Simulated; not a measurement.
Below is a relaxed structure of CdSe2. The cell was found from a structure generator's guess, not taken from experiment.

The calculation used DFT PBE, scalar-relativistic, plane waves, PAW. Cutoff 420 eV, Γ-centred mesh, Gaussian smearing, no spin polarisation.

```
Cd Se
1.0
     3.34741    1.93263    3.65906
    -3.34741    1.93263    3.65906
     0.00000   -3.86526    3.65906
Cd Se
2 4
Cartesian
  0.0000 0.0000 3.7128
  0.0000 0.0000 7.2643
  2.3255 0.0000 5.4886
  -1.1628 2.0140 5.4886
  -1.1628 -2.0140 5.4886
  0.0000 0.0000 0.0000
```

Energies over the elements count from the elements' standard structures at the same level, with no fitted energy shifts.

(1) What space group does it have?

(2) How far does it lie from the elements in energy?

(3) Is it a metal?

Answers

(1) R32 (No. 155). Conventional cell: a = 6.695 Å, c = 10.977 Å. Cd has 6 Se at 2.89–2.93 Å; Se on a site of symmetry 2 has 2 Se at 2.85 Å and 4 Cd at 2.89–2.93 Å; Se on a site of symmetry 32 has 6 Se at 2.85 Å.

(2) −0.07 eV/atom.

(3) Yes, bands cross the Fermi level on the 6×6×6 mesh.

The last run used a 6×6×6 mesh for its 6-atom cell and Gaussian smearing of 0.10 eV. The reference form of Se is held partly by dispersion forces, which this level lacks. A structure relaxed within its symmetry needn't be a true minimum. Another cell of CdSe2 relaxed alike, in Pa-3 (a Materials Project cell), lies 268 meV/atom lower, so this cell isn't the stable form at this level.

Wall-clock times, where recorded: PBE single point (6 atoms), 9 s; PBE cell relaxation (4 runs, 6 to 12 atoms), 2.2 to 4.2 min each. They ran on one thread of Intel Xeon at 2.5 GHz (Skylake/Cascade Lake). The times give a sense of scale, and aren't a controlled comparison. The hosts were shared, so the times are rough. The program was a development build.
